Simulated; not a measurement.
Level of theory: DFT PBE, scalar-relativistic, plane waves, PAW. All cells share a 420 eV cutoff and Γ-centred k meshes spaced about 0.3 Å⁻¹ or finer (0.25 for metals, 2π included). No spin polarisation.

Temperature and zero-point effects are left out.

Two relaxed structures of BW2:

1.

```
B W
1.0
     3.09093    0.00000    0.00000
    -1.54546    2.67682    0.00000
     0.00000    0.00000    4.73459
B W
1 2
Direct
  0.00000 0.00000 0.00000
  0.33333 0.66667 0.26253
  0.66667 0.33333 0.73747
```

2.

```
B W
1.0
    -1.39905    1.39905    4.91840
     1.39905   -1.39905    4.91840
     1.39905    1.39905   -4.91840
B W
1 2
Direct
  0.00000 0.00000 0.00000
  0.63345 0.63345 0.00000
  0.36655 0.36655 0.00000
```

Question: Which form is favoured at zero pressure, and by what margin per atom?

Answer: Cell 1 is lower, by 0.38 eV/atom. Cell 1 has the cadmium iodide type, space group P-3m1 (No. 164), 13.1 Å³/atom and no gap on its mesh; cell 2 has space group I4/mmm (No. 139), 12.8 Å³/atom and no gap. Counting B atoms around W (those within 1.25 times the shortest such distance or 1.15 times the sum of covalent radii, 1.27 where that leaves under three), cell 1 has W 3 and cell 2 has W 4. In cell 1, B is surrounded by 6 W at 2.17 Å; around W lie 3 B at 2.17 Å, 3 W at 2.87 Å and 9 W at 3.06–3.09 Å. In cell 2, B has 8 W at 2.37 Å and 4 B at 2.80 Å; W has 4 B at 2.37 Å, 1 W at 2.63 Å, 4 W at 2.80 Å and 4 W at 3.03 Å. Both come from trial cells of a structure search. A cell as deposited in COD, relaxed alike to I4/mcm, lies 96 meV/atom below the lower of the two.

Spin–orbit coupling, which can matter for W, is left out. With atoms moved at random, cell 1 came back. Cell 2 had no clear such test and can be a saddle point.

Wall-clock times, where recorded: PBE cell relaxation (3 runs, 3 to 6 atoms), 52 s to 3.7 min each on one thread; PBE phonon run, 7.4 min on 3 threads. They ran on Intel Xeon Platinum 8375C (Ice Lake). Launch command of the longest: `dft run input.yaml --threads 3 --pin off --max-ram 7680MiB --backend cpu --events-out ev --progress --plain --runs-dir out`. This isn't a like-for-like benchmark. The hosts were shared, and the program was a development build.
